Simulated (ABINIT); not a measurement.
# ZrC (Fm-3m) in ABINIT: further runs

One crystal, ZrC, is run at these levels: LDA; tasks: relaxation of cell and atoms, single point.

All numbers are computed with ABINIT 10.8.3 (patched build); they aren't measurements. Logs are shortened: lines on timing, memory, paths and dates and some standing lists are left out, and cuts for length are marked. The log counts tension as positive stress, the text compression.

## (1) The crystal as given

Symmetry: Fm-3m, No. 225, cubic system. Conventional cell: a = 4.730 Å, b = 4.730 Å, c = 4.730 Å, α = 90.00°, β = 90.00°, γ = 90.00°. Zr (site symmetry m-3m) has 6 C at 2.37 Å as nearest neighbours. C (site symmetry m-3m) is surrounded by 6 Zr at 2.37 Å.

## (2) Relaxation of cell and atoms, LDA

Input file run.abi:

```
# Pseudopotentials
pp_dirpath "./"
pseudos "Zr.upf, C.upf"

# Structure
acell 3*1.0
rprim
     0.0000000000     4.4692022847     4.4692022847
     4.4692022847     0.0000000000     4.4692022847
     4.4692022847     4.4692022847     0.0000000000
ntypat 2
znucl 40 6
natom 2
typat 1 2
chkprim 0
chksymtnons 0
tolsym 1.0e-6
xred
            1/2            1/2            1/2
            0.0            0.0            0.0

# Plane-wave basis
ecut 1115.666836 eV
ecutsm 0.5

# k points
kptopt 1
ngkpt 8 8 8
nshiftk 1
shiftk 0.0 0.0 0.0

# Exchange and correlation
ixc 7

# Bands and occupations
nband 12
occopt 3
tsmear 0.05 eV

# SCF cycle
nstep 80
tolvrs 1.0e-12

# Output
iomode 3
prteig 0
prtebands 0
prtwf 0
prtden 0

# Relaxation
ionmov 2
optcell 2
ntime 50
tolmxf 2.0e-5
dilatmx 1.08
```

Potentials or basis: PseudoDojo NC SR LDA v0.4.1 standard.

On the command line:

```
mpirun --bind-to none -np 4 abinit run.abi > log 2>&1
```

run.abo:

```text
.Version 10.8.3 of ABINIT
 Symmetries : space group Fm -3 m (#225); Bravais cF (face-center cubic)
================================================================================
 Values of the parameters that define the memory need of the present run
     intxc =       0    ionmov =       2      iscf =       7    lmnmax =       6
     lnmax =       6     mgfft =      40  mpssoang =       3    mqgrid =    3001
     natom =       2  nloc_mem =       1    nspden =       1   nspinor =       1
    nsppol =       1      nsym =      48    n1xccc =    2501    ntypat =       2
    occopt =       3   xclevel =       1
       mpw =        2840          nfft =       64000          nkpt =          29
================================================================================
================================================================================

--------------------------------------------------------------------------------
------------- Echo of variables that govern the present computation ------------
--------------------------------------------------------------------------------
 -outvars: echo values of preprocessed input variables --------
            acell      1.0000000000E+00  1.0000000000E+00  1.0000000000E+00 Bohr
              amu      9.12240000E+01  1.20110000E+01
          chkprim           0
      chksymtnons           0
          dilatmx      1.08000000E+00
             ecut      4.10000000E+01 Hartree
           ecutsm      5.00000000E-01 Hartree
           ionmov           2
              ixc           7
         kptrlatt        8    0    0      0    8    0      0    0    8
          kptrlen      5.05632519E+01
            natom           2
            nband          12
            ngfft          40      40      40
             nkpt          29
            nstep          80
             nsym          48
            ntime          50
           ntypat           2
           occopt           3
          optcell           2
           prtden           0
        prtebands           0
           prteig           0
            prtwf           0
            rprim      0.0000000000E+00  4.4692022847E+00  4.4692022847E+00
                       4.4692022847E+00  0.0000000000E+00  4.4692022847E+00
                       4.4692022847E+00  4.4692022847E+00  0.0000000000E+00
          spgroup         225
           tolmxf      2.00000000E-05
           tolsym      1.00000000E-06
           tolvrs      1.00000000E-12
           tsmear      1.83746611E-03 Hartree
            typat      1  2
           xangst      2.3649999984E+00  2.3649999984E+00  2.3649999984E+00
                       0.0000000000E+00  0.0000000000E+00  0.0000000000E+00
            xcart      4.4692022847E+00  4.4692022847E+00  4.4692022847E+00
                       0.0000000000E+00  0.0000000000E+00  0.0000000000E+00
             xred      5.0000000000E-01  5.0000000000E-01  5.0000000000E-01
                       0.0000000000E+00  0.0000000000E+00  0.0000000000E+00
            znucl       40.00000    6.00000

================================================================================

 chkinp: Checking input parameters for consistency.

================================================================================
== DATASET  1 ==================================================================

--- !DatasetInfo
iteration_state: {dtset: 1, }
dimensions: {natom: 2, nkpt: 29, mband: 12, nsppol: 1, nspinor: 1, nspden: 1, mpw: 2840, }
cutoff_energies: {ecut:  41.0, pawecutdg:  -1.0, }
electrons: {nelect:   1.60000000E+01, charge:   0.00000000E+00, occopt:   3.00000000E+00, tsmear:   1.83746611E-03, }
meta: {optdriver: 0, ionmov: 2, optcell: 2, iscf: 7, paral_kgb: 0, }
...

 Exchange-correlation functional for the present dataset will be:
  LDA: Perdew-Wang 92 LSD fit to Ceperley-Alder data - ixc=7
  J.P.Perdew and Y.Wang, PRB 45, 13244 (1992)

 Real(R)+Recip(G) space primitive vectors, cartesian coordinates (Bohr,Bohr^-1):
 R(1)=  0.0000000  4.4692023  4.4692023  G(1)= -0.1118768  0.1118768  0.1118768
 R(2)=  4.4692023  0.0000000  4.4692023  G(2)=  0.1118768 -0.1118768  0.1118768
 R(3)=  4.4692023  4.4692023  0.0000000  G(3)=  0.1118768  0.1118768 -0.1118768
 Unit cell volume ucvol=  1.7853363E+02 bohr^3
 Angles (23,13,12)=  6.00000000E+01  6.00000000E+01  6.00000000E+01 degrees

 getcut: wavevector=  0.0000  0.0000  0.0000  ngfft=  40  40  40
         ecut(hartree)=     47.822   => boxcut(ratio)=   2.03299

--- Pseudopotential description ------------------------------------------------
- pspini: atom type   1  psp file is ./Zr.upf
  40.00000  12.00000  180309                  znucl, zion, pspdat
12 -1012 2 -1 1584                            pspcod,pspxc,lmax,lloc,mmax
     nproj     2     2     2

- pspini: atom type   2  psp file is ./C.upf
   6.00000   4.00000  180309                  znucl, zion, pspdat
12 -1012 1 -1 1234                            pspcod,pspxc,lmax,lloc,mmax
     nproj     2     2     0

   3.71618947E+02                                ecore*ucvol(ha*bohr**3)
--------------------------------------------------------------------------------

================================================================================

=== [ionmov= 2] Broyden-Fletcher-Goldfarb-Shanno method (forces)
================================================================================

--- Iteration: ( 1/50) Internal Cycle: (1/1)
--------------------------------------------------------------------------------

---SELF-CONSISTENT-FIELD CONVERGENCE--------------------------------------------

--- !BeginCycle
iteration_state: {dtset: 1, itime: 1, icycle: 1, }
solver: {iscf: 7, nstep: 80, nline: 4, wfoptalg: 0, }
tolerances: {tolvrs: 1.00E-12, }
...

     iter   Etot(hartree)      deltaE(h)  residm     vres2
 ETOT  1  -56.575626318177    -5.658E+01 8.303E-02 1.267E+03
 ETOT  2  -56.452297489879     1.233E-01 7.730E-02 2.267E+03
 ETOT  3  -56.783030967101    -3.307E-01 2.402E-02 1.634E+00
 ETOT  4  -56.783337563186    -3.066E-04 3.010E-03 1.084E+00
 ETOT  5  -56.783322090636     1.547E-05 6.624E-04 1.174E+00
 ETOT  6  -56.783488184861    -1.661E-04 5.374E-04 1.654E-01
 ETOT  7  -56.783516429050    -2.824E-05 1.109E-04 1.798E-05
 ETOT  8  -56.783516439771    -1.072E-08 7.452E-05 1.680E-05
 ETOT  9  -56.783516442546    -2.775E-09 1.026E-04 4.770E-07
 ETOT 10  -56.783516442604    -5.787E-11 5.150E-05 2.168E-08
 ETOT 11  -56.783516442604    -2.061E-13 9.769E-05 2.584E-10
 ETOT 12  -56.783516442606    -1.471E-12 4.813E-05 4.850E-11
 ETOT 13  -56.783516442604     1.080E-12 9.044E-05 9.931E-15
[... 437 lines left out ...]
 Gradient of E wrt nuclear positions in reduced coordinates (gred)
  0.00000000000000E+00  0.00000000000000E+00  0.00000000000000E+00
  0.00000000000000E+00  0.00000000000000E+00  0.00000000000000E+00
 Scale of Primitive Cell (acell) [bohr]
  6.20479662405317E+00  6.20479662405317E+00  6.20479662405317E+00
 Real space primitive translations (rprimd) [bohr]
  0.00000000000000E+00  4.38745376875139E+00  4.38745376875139E+00
  4.38745376875139E+00  0.00000000000000E+00  4.38745376875139E+00
  4.38745376875139E+00  4.38745376875139E+00  0.00000000000000E+00
 Unitary Cell Volume (ucvol) [Bohr^3]=  1.68914781397459E+02
 Angles (23,13,12)= [degrees]
  6.00000000000000E+01  6.00000000000000E+01  6.00000000000000E+01
 Lengths [Bohr]
  6.20479662405317E+00  6.20479662405317E+00  6.20479662405317E+00
 Stress tensor in cartesian coordinates (strten) [Ha/bohr^3]
  7.41076002647167E-10  0.00000000000000E+00  0.00000000000000E+00
  0.00000000000000E+00  7.41076004381891E-10  0.00000000000000E+00
  0.00000000000000E+00  0.00000000000000E+00  7.41076011320785E-10
 Total energy (etotal) [Ha]= -5.67856077198120E+01

 Difference of energy with previous step (new-old):
           Absolute (Ha)=-6.44967E-10
           Relative     =-1.13579E-11

 At Broyd/MD step   5, gradients are converged :
  max grad (force/stress) = 7.4108E-08 < tolmxf= 2.0000E-05 ha/bohr (free atoms)

================================================================================

 ----iterations are completed or convergence reached----

 Mean square residual over all n,k,spin=   18.294E-11; max=  49.084E-09
 reduced coordinates (array xred) for    2 atoms
       0.500000000000      0.500000000000      0.500000000000
       0.000000000000      0.000000000000      0.000000000000
 rms dE/dt=  0.0000E+00; max dE/dt=  0.0000E+00; dE/dt below (all hartree)
    1       0.000000000000      0.000000000000      0.000000000000
    2       0.000000000000      0.000000000000      0.000000000000

 cartesian coordinates (angstrom) at end:
    1      2.32174054673862     2.32174054673862     2.32174054673862
    2      0.00000000000000     0.00000000000000     0.00000000000000

 cartesian forces (hartree/bohr) at end:
    1     -0.00000000000000    -0.00000000000000    -0.00000000000000
    2     -0.00000000000000    -0.00000000000000    -0.00000000000000
 frms,max,avg= 0.0000000E+00 0.0000000E+00   0.000E+00  0.000E+00  0.000E+00 h/b

 cartesian forces (eV/Angstrom) at end:
    1     -0.00000000000000    -0.00000000000000    -0.00000000000000
    2     -0.00000000000000    -0.00000000000000    -0.00000000000000
 frms,max,avg= 0.0000000E+00 0.0000000E+00   0.000E+00  0.000E+00  0.000E+00 e/A
 length scales=  6.204796624053  6.204796624053  6.204796624053 bohr
              =  3.283436969509  3.283436969509  3.283436969509 angstroms
 Fermi (or HOMO) energy (hartree) =   0.42401   Average Vxc (hartree)=  -0.47192
 Eigenvalues (hartree) for nkpt=  29  k points:
 kpt#   1, nband= 12, wtk=  0.00195, kpt=  0.0000  0.0000  0.0000 (reduced coord)
  -1.33199   -0.51378   -0.51378   -0.51378    0.01025    0.46109    0.46109    0.46109
   0.46426    0.46426    0.46426    0.53262
      occupation numbers for kpt#   1
   2.00000    2.00000    2.00000    2.00000    2.00000    0.00000    0.00000    0.00000
   0.00000    0.00000    0.00000    0.00000
 prteigrs : prtvol=0 or 1, do not print more k-points.

--- !EnergyTerms
iteration_state     : {dtset: 1, itime: 5, icycle: 1, }
comment             : Components of total free energy in Hartree
kinetic             :  1.84807671865989E+01
hartree             :  6.10736363400774E+00
xc                  : -1.21627025668841E+01
Ewald energy        : -4.77607476330230E+01
psp_core            :  2.20003805695858E+00
local_psp           : -2.87088877328485E+01
non_local_psp       :  5.05866624094479E+00
internal            : -5.67855028142456E+01
'-kT*entropy'       : -1.04905566392492E-04
total_energy        : -5.67856077198120E+01
total_energy_eV     : -1.54521510487656E+03
band_energy         : -3.66286544697003E+00
...

 Cartesian components of stress tensor (hartree/bohr^3)
  sigma(1 1)=  7.41076003E-10  sigma(3 2)=  0.00000000E+00
  sigma(2 2)=  7.41076004E-10  sigma(3 1)=  0.00000000E+00
  sigma(3 3)=  7.41076011E-10  sigma(2 1)=  0.00000000E+00

-Cartesian components of stress tensor (GPa)         [Pressure= -2.1803E-05 GPa]
- sigma(1 1)=  2.18032088E-05  sigma(3 2)=  0.00000000E+00
- sigma(2 2)=  2.18032088E-05  sigma(3 1)=  0.00000000E+00
- sigma(3 3)=  2.18032090E-05  sigma(2 1)=  0.00000000E+00

== END DATASET(S) ==============================================================
================================================================================

 -outvars: echo values of variables after computation  --------
            acell      6.2047966241E+00  6.2047966241E+00  6.2047966241E+00 Bohr
           etotal     -5.6785607720E+01
            fcart     -0.0000000000E+00 -0.0000000000E+00 -0.0000000000E+00
                      -0.0000000000E+00 -0.0000000000E+00 -0.0000000000E+00
            rprim      0.0000000000E+00  7.0710678119E-01  7.0710678119E-01
                       7.0710678119E-01  0.0000000000E+00  7.0710678119E-01
                       7.0710678119E-01  7.0710678119E-01  0.0000000000E+00
           strten      7.4107600265E-10  7.4107600438E-10  7.4107601132E-10
                       0.0000000000E+00  0.0000000000E+00  0.0000000000E+00
           xangst      2.3217405467E+00  2.3217405467E+00  2.3217405467E+00
                       0.0000000000E+00  0.0000000000E+00  0.0000000000E+00
             xred      5.0000000000E-01  5.0000000000E-01  5.0000000000E-01
                       0.0000000000E+00  0.0000000000E+00  0.0000000000E+00
 Calculation completed.
```

Wall time 37 s (4 MPI ranks of Arm Neoverse V1, shared host); peak memory 0.28 GiB.

What came out:

| Property | Result |
| --- | --- |
| Free energy | -1545.2151 eV |
| Relaxed volume | 12.52 Å³/atom |
| Relaxed cell | a = 3.283 Å, b = 3.283 Å, c = 3.283 Å, α = 60.00°, β = 60.00°, γ = 60.00° |
| Space group after relaxing (to 0.05 Å) | Fm-3m (No. 225) |
| Energy gained by relaxing | 28.5 meV/atom |
| Ionic steps | 5 |
| Pressure after relaxing | 0.0 GPa |
| Band gap on the k mesh | none (metal or under the smearing width) |

The path:
```tsv
step	energy change (eV)	largest force (eV/Å)	pressure (GPa)	volume (Å³)
1	0.0000	0.0000	-12.21	26.46
2	-0.0509	0.0000	-4.23	25.48
3	-0.0569	0.0000	0.30	25.00
4	-0.0569	0.0000	-0.01	25.03
5	-0.0569	0.0000	0.00	25.03
```

Final structure:
```yaml
crystal:
  lattice:
    - [0.00000, 2.32174, 2.32174]
    - [2.32174, 0.00000, 2.32174]
    - [2.32174, 2.32174, 0.00000]
  atoms:
    - { symbol: Zr, position: [0.50000, 0.50000, 0.50000] }
    - { symbol: C, position: [0.00000, 0.00000, 0.00000] }
```

LDA usually gives volumes a few per cent too small. Zero-point motion and thermal expansion aren't in these numbers.

(Continued in part 2 of 2.)
